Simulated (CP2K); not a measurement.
# Ti2O (P-3m1) in CP2K: a series of runs, part 2 of 3

CP2K 2026.2. The steps go on from the part before.

## 4. Single point, PBE

File ti2o_scf.inp:

```
&GLOBAL
  PROJECT ti2o_scf
  RUN_TYPE ENERGY_FORCE
  PRINT_LEVEL LOW
&END GLOBAL
&FORCE_EVAL
  METHOD QS
  STRESS_TENSOR ANALYTICAL
  &DFT
    BASIS_SET_FILE_NAME BASIS_MOLOPT_UZH
    POTENTIAL_FILE_NAME POTENTIAL_UZH
    &MGRID
      CUTOFF 700
      REL_CUTOFF 60
      NGRIDS 4
    &END MGRID
    &QS
      METHOD GPW
      EPS_DEFAULT 1.0E-9
    &END QS
    &KPOINTS
      SCHEME MONKHORST-PACK 10 10 6
      GAMMA_CENTERED T
      SYMMETRY T
      SYMMETRY_BACKEND SPGLIB
    &END KPOINTS
    &SCF
      SCF_GUESS ATOMIC
      EPS_SCF 1.0E-6
      MAX_SCF 100
      ADDED_MOS 18
      CHOLESKY OFF
      EPS_EIGVAL 1.0E-7
      &DIAGONALIZATION ON
        ALGORITHM STANDARD
      &END DIAGONALIZATION
      &MIXING ON
        METHOD BROYDEN_MIXING
        ALPHA 0.4
        BETA 1.5
        NBUFFER 8
      &END MIXING
      &SMEAR ON
        METHOD FERMI_DIRAC
        ELECTRONIC_TEMPERATURE [K] 580.226
      &END SMEAR
    &END SCF
    &XC
      &XC_FUNCTIONAL PBE
      &END XC_FUNCTIONAL
    &END XC
    &PRINT
      &KPOINTS ON
      &END KPOINTS
      &MULLIKEN ON
      &END MULLIKEN
      &MO ON
        ENERGIES T
        OCCUPATION_NUMBERS T
        &EACH
          QS_SCF 0
        &END EACH
        ADD_LAST NUMERIC
      &END MO
      &LOWDIN ON
      &END LOWDIN
      &HIRSHFELD ON
        SHAPE_FUNCTION DENSITY
      &END HIRSHFELD
      &E_DENSITY_CUBE ON
        STRIDE 2
      &END E_DENSITY_CUBE
      &V_HARTREE_CUBE ON
        STRIDE 2
      &END V_HARTREE_CUBE
      &ELF_CUBE ON
        STRIDE 2
      &END ELF_CUBE
    &END PRINT
  &END DFT
  &SUBSYS
    &CELL
      A 2.9194000000 0.0000000000 0.0000000000
      B -1.4597000000 2.5282745638 0.0000000000
      C 0.0000000000 0.0000000000 4.7130000000
      PERIODIC XYZ
    &END CELL
    &COORD
      SCALED
      Ti  0.3333333333 0.6666666667 0.7212600000
      Ti  0.6666666667 0.3333333333 0.2787400000
      O   0.0000000000 0.0000000000 0.0000000000
    &END COORD
    &KIND Ti
      BASIS_SET DZVP-MOLOPT-PBE-GTH-q12
      POTENTIAL GTH-PBE-q12
    &END KIND
    &KIND O
      BASIS_SET DZVP-MOLOPT-PBE-GTH-q6
      POTENTIAL GTH-PBE-q6
    &END KIND
    &PRINT
      &ATOMIC_COORDINATES ON
      &END ATOMIC_COORDINATES
      &CELL ON
      &END CELL
    &END PRINT
  &END SUBSYS
  &PRINT
    &FORCES ON
    &END FORCES
    &STRESS_TENSOR ON
    &END STRESS_TENSOR
  &END PRINT
&END FORCE_EVAL
```

Potentials or basis: POTENTIAL_UZH Ti GTH-PBE-q12, O GTH-PBE-q6; DZVP-MOLOPT-PBE-GTH basis.

The run is started by

```sh
$ OMP_NUM_THREADS=1 cp2k.psmp -i ti2o_scf.inp -o ti2o_scf.out
```

ti2o_scf.out:

```text

 CP2K| version string:                                       CP2K version 2026.2
 CP2K| Input file name                                              ti2o_scf.inp

 GLOBAL| Force Environment number                                              1
 GLOBAL| Basis set file name                                    BASIS_MOLOPT_UZH
 GLOBAL| Potential file name                                       POTENTIAL_UZH
 GLOBAL| MM Potential file name                                     MM_POTENTIAL
 GLOBAL| Coordinate file name                                      __STD_INPUT__
 GLOBAL| Method name                                                        CP2K
 GLOBAL| Project name                                                   ti2o_scf
 GLOBAL| Run type                                                   ENERGY_FORCE
 GLOBAL| FFT library                                                       FFTW3
[... 6 lines left out ...]
 GLOBAL| Total number of message passing processes                             1
 GLOBAL| Number of threads for this process                                    1
 GLOBAL| CPU model name           Intel(R) Xeon(R) Platinum 8259CL CPU @ 2.50GHz

 CELL| Volume [angstrom^3]:                                            34.786864
 CELL| Vector a [angstrom]:       2.919     0.000     0.000   |a| =     2.919400
 CELL| Vector b [angstrom]:      -1.460     2.528     0.000   |b| =     2.919400
 CELL| Vector c [angstrom]:       0.000     0.000     4.713   |c| =     4.713000
 CELL| Angle (b,c), alpha [degree]:                                    90.000000
 CELL| Angle (a,c), beta  [degree]:                                    90.000000
 CELL| Angle (a,b), gamma [degree]:                                   120.000000
 CELL| Numerically orthorhombic:                                              NO
 CELL| Periodicity                                                           XYZ

 CELL_REF| Volume [angstrom^3]:                                        34.786864
 CELL_REF| Vector a [angstrom     2.919     0.000     0.000   |a| =     2.919400
 CELL_REF| Vector b [angstrom    -1.460     2.528     0.000   |b| =     2.919400
 CELL_REF| Vector c [angstrom     0.000     0.000     4.713   |c| =     4.713000
 CELL_REF| Angle (b,c), alpha [degree]:                                90.000000
 CELL_REF| Angle (a,c), beta  [degree]:                                90.000000
 CELL_REF| Angle (a,b), gamma [degree]:                               120.000000
 CELL_REF| Numerically orthorhombic:                                          NO
 CELL_REF| Periodicity                                                       XYZ
[... 10 lines left out ...]

  Total number of            - Atomic kinds:                                   2
                             - Atoms:                                          3
                             - Shell sets:                                     3
                             - Shells:                                        21
                             - Primitive Cartesian functions:                 17
[... 686 lines left out ...]

 [... the levels of further k-points ...]

 The electron density is written in Cube    file format to the file:

 ti2o_scf-ELECTRON_DENSITY-1_0.cube

 !-----------------------------------------------------------------------------!
                     Mulliken Population Analysis

 #  Atom  Element  Kind  Atomic population                           Net charge
       1     Ti       1         11.684145                              0.315855
       2     Ti       1         11.684145                              0.315855
       3     O        2          6.631710                             -0.631710
 # Total charge                             30.000000                  0.000000

 !-----------------------------------------------------------------------------!

 !-----------------------------------------------------------------------------!
                           Hirshfeld Charges

  #Atom  Element  Kind  Ref Charge     Population                    Net charge
      1       Ti     1      12.000         11.905                         0.095
      2       Ti     1      12.000         11.905                         0.095
      3       O      2       6.000          6.190                        -0.190

  Total Charge                                                           -0.000
 !-----------------------------------------------------------------------------!

 LOWDIN POPULATION ANALYSIS

 #  Atom  Element  Kind  Atomic population                           Net charge
       1     Ti       1         12.289909                             -0.289909
       2     Ti       1         12.289909                             -0.289909
       3     O        2          5.420182                              0.579818
 # Total charge                             30.000000                  0.000000

               ----- ELF is computed on the real space grid -----

 ELF is written in Cube    file format to the file:

 ti2o_scf-ELF_S1-1_0.cube

 ENERGY| Total FORCE_EVAL ( QS ) energy [hartree]           -132.287078896026230

 FORCES| Atomic forces [hartree/bohr]
 FORCES|   Atom     x               y               z               |f|
 FORCES|      1 -3.39463923E-10 -2.53380565E-08  2.08886698E-02   2.08886698E-02
 FORCES|      2  2.98611075E-10  2.47829842E-08 -2.08886699E-02   2.08886699E-02
 FORCES|      3  4.10304448E-11  5.54824321E-10  8.96463230E-11   5.63515738E-10
 FORCES| Sum     1.77597064E-13 -2.47972589E-13  1.90842273E-12
 FORCES| Total atomic force                                       1.93264287E-12

 STRESS| Analytical stress tensor [bar]
 STRESS|                        x                   y                   z
 STRESS|      x        1.06443040424E+05  -1.61070415894E+00  -1.14485580057E-02
 STRESS|      y       -1.61070415894E+00   1.06440996249E+05   1.35706889057E-01
 STRESS|      z       -1.14485580057E-02   1.35706889057E-01   1.70669558600E+05
 STRESS| 1/3 Trace                                             1.27851198424E+05
 STRESS| Determinant                                           1.93366958903E+15

 STRESS| Eigenvectors and eigenvalues of the analytical stress tensor [bar]
 STRESS|                        1                   2                   3
 STRESS| Eigenvalues   1.06440110712E+05   1.06443925961E+05   1.70669558600E+05
 STRESS|      x           0.481772367447      0.876296403031     -0.000000178306
 STRESS|      y           0.876296403029     -0.481772367445      0.000002112879
 STRESS|      z          -0.000001765605      0.000001174175      0.999999999998
```

Wall time 4.9 min (1 thread of Intel Xeon Platinum 8259CL at 2.50GHz (Skylake/Cascade Lake), shared host); peak memory 0.43 GiB.

What came out:

* Free energy: -3599.7145 eV
* Pressure: 12.8 GPa
* Largest force: 1.074 eV/Å
* Band gap on the k mesh: none (metal or under the smearing width)
* Mulliken charges: Ti +0.32; O -0.63 e
* Hirshfeld charges: Ti +0.10; O -0.19 e

Forces in eV/Å, atoms in the order of the input:
```
Ti   0.000  0.000  1.074
Ti   0.000  0.000 -1.074
O    0.000  0.000  0.000
```

Stress tensor (GPa, compression positive):
```
10.64  0.00  0.00
 0.00 10.64  0.00
 0.00  0.00 17.07
```

Levels at points of the mesh, in eV from the Fermi level:
| k point | band 12 | band 13 | band 14 | band 15 | band 16 | band 17 | band 18 | band 19 |
| --- | --- | --- | --- | --- | --- | --- | --- | --- |
| (0.00, 0.00, 0.00) | -5.74 | -3.68 | -0.44 | 0.38 | 0.46 | 0.46 | 0.95 | 0.95 |
| (0.00, 0.00, 0.50) | -5.83 | -2.03 | -1.55 | 0.10 | 0.10 | 1.43 | 1.99 | 1.99 |
| (0.00, 0.50, 0.00) | -6.27 | -2.83 | -1.37 | -0.45 | 1.26 | 1.70 | 3.00 | 3.10 |
| (0.00, 0.50, 0.50) | -6.17 | -1.60 | -1.40 | -0.63 | -0.41 | 0.83 | 2.98 | 3.09 |

Caveat: Mulliken charges move with the basis; the basis of atomic orbitals isn't converged, which shifts pressures, moduli and gaps; semilocal functionals often make such compounds metallic where correlation or magnetic order opens a gap, which also shifts bond lengths; forces of over 1 eV/Å show positions far from the minimum, so gaps and moduli don't describe the material at rest.

(Continued in part 3 of 3.)
